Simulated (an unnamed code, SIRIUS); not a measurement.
Given: the input of a run of SIRIUS 7.10.0 on AlRh. Atoms were shifted at random by some hundredths of an Å from the given cell, which wasn't relaxed again for these runs. The cell comes from a database or a generator and needn't be the stable form of this composition.

Contents of sirius.json:

```json
{
  "control": {
    "processing_unit": "cpu",
    "verbosity": 2,
    "num_bands_to_print": 17,
    "print_forces": true,
    "print_stress": true
  },
  "parameters": {
    "electronic_structure_method": "pseudopotential",
    "xc_functionals": ["XC_GGA_X_PBE_SOL", "XC_GGA_C_PBE_SOL"],
    "gk_cutoff": 9.4,
    "pw_cutoff": 18.8,
    "ngridk": [9, 9, 9],
    "shiftk": [0, 0, 0],
    "smearing": "fermi_dirac",
    "smearing_width": 0.0018374661,
    "num_bands": 17,
    "num_mag_dims": 0,
    "num_dft_iter": 100,
    "energy_tol": 1e-08,
    "density_tol": 1e-06
  },
  "iterative_solver": {
    "type": "davidson",
    "min_tolerance": 1e-09,
    "tolerance_scale": [0.1, 0.25]
  },
  "mixer": {
    "type": "anderson",
    "beta": 0.7,
    "max_history": 8
  },
  "settings": {
    "tol_ne": 1e-10,
    "pseudo_grid_cutoff": 6.5
  },
  "unit_cell": {
    "lattice_vectors": [
      [5.626324052994, 0.0, 0.0],
      [0.0, 5.626324052994, 0.0],
      [0.0, 0.0, 5.626324052994]
    ],
    "atom_coordinate_units": "lattice",
    "atom_types": ["Rh", "Al"],
    "atom_files": {
      "Al": "Al.json",
      "Rh": "Rh.json"
    },
    "atoms": {
      "Rh": [
        [0.524449, 0.522781, 0.511015]
      ],
      "Al": [
        [-0.007224, 0.006391, 0.001555]
      ]
    }
  }
}
```

Potentials or basis: PseudoDojo 0.4.1 PBEsol standard (scalar relativistic).

Command:

```console
$ upf_to_json Al.upf
$ upf_to_json Rh.upf
$ OMP_NUM_THREADS=1 sirius.scf --input=sirius.json --output=out.json --task=0
```

Q: What does the same run look like in the unnamed code? Potentials or basis there: all-electron LAPW, scalar-relativistic.

A: As run (cutoffs and basis follow the program's own potentials, and thresholds, step limits or extra output files can differ):

input.yaml

```yaml
crystal:
  lattice:
    - [2.97732247, 0.0, 0.0]
    - [0.0, 2.97732247, 0.0]
    - [0.0, 0.0, 2.97732247]
  atoms:
    - { symbol: Rh, position: [0.524449, 0.522781, 0.511015] }
    - { symbol: Al, position: [-0.007224, 0.006391, 0.001555] }
kpoints:
  mp_grid: { grid: [9, 9, 9] }
scf:
  occupations: { method: fermi_dirac, width: 0.05 }
hamiltonian:
  xc: pbesol
  pseudopotentials: { kind: all_electron, lapw: { basis_error: 0.001 } }
output:
  forces: true
  stress: true
  eigenvalues: true
  populations: true
```

Potentials or basis: all-electron LAPW, scalar-relativistic.

Run with:

```console
$ dft run input.yaml --threads 1 --pin off --max-ram 3072MiB --backend cpu --events-out ev --progress --plain --runs-dir out
```

Both were run:

|  | SIRIUS | unnamed code |
| --- | --- | --- |
| Pressure | -0.3 GPa | -0.3 GPa |
| Largest force | 0.730 eV/Å | 0.714 eV/Å |

Where the unnamed code's input types no cutoff or centring, it takes its own default and a Γ-centred mesh.

Pressure is positive in compression.

Wall time with 2 atoms in the input: PBEsol single point in the unnamed code, 83 s, on one thread of Arm Neoverse V2. Time covers all that its run computed. The hosts were shared, and the unnamed code was a development build.
